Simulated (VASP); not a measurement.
The system is MgS3.

```
S Mg
1.0
     4.23063    0.00000    0.00000
     0.00000    4.83045    0.00000
     0.00000    0.00000    3.66443
S Mg
3 1
Direct
  0.50000 0.50000 0.65472
  0.00000 0.00000 0.34525
  0.50000 0.00000 0.55686
  0.00000 0.50000 0.10984
```

The cell comes from a database or a generator and needn't be the stable form of this composition.

```yaml
Program: VASP 6.6.1
Task: single point
Functional: PBEsol
Potentials_or_basis: VASP PAW PBE potentials, release 64 (S, Mg)
Cutoff: 520 eV
k_mesh: 6 × 6 × 7
Occupations: fermi-dirac, width 0.05 eV
Spin: no spin polarisation
```

On this cell: pressure -1.9 GPa; largest force 0.056 eV/Å; band gap on the k mesh none (metal or under the smearing width).

The same run follows on a disturbed copy (atoms moved at random, drawn with an rms of 0.05 Å):

```
S Mg
1.0
     4.23063    0.00000    0.00000
     0.00000    4.83045    0.00000
     0.00000    0.00000    3.66443
S Mg
3 1
Direct
  0.50301 0.50996 0.63787
  0.99555 0.01179 0.34758
  0.49939 0.00058 0.55951
  0.99363 0.49585 0.11031
```

Question: What changes?

Answer: The energy (extrapolated to zero smearing) moves by +7.3 meV/atom; pressure -1.8 GPa; largest force 0.548 eV/Å; band gap on the k mesh none (metal or under the smearing width).

Forces on the atoms (eV/Å):
```
S   -0.099 -0.078  0.216
S    0.061 -0.544  0.025
S    0.020  0.277 -0.132
Mg   0.018  0.345 -0.110
```

Stress tensor (GPa, compression positive):
```
-2.45 -0.02  0.01
-0.02 -1.41 -0.27
 0.01 -0.27 -1.49
```

Caveats: the PAW data sets were made with another functional, which shifts forces and pressure a little.

Cost: of two timed runs behind this (PBEsol single point; inputs of 4 atoms), the shorter took 22 s of wall time and the longer 40 s, on one MPI rank of Intel Xeon 6975P-C (Granite Rapids). Launch command: `mpirun -np 1 vasp_std > vasp.out`. The hosts were shared with other jobs.
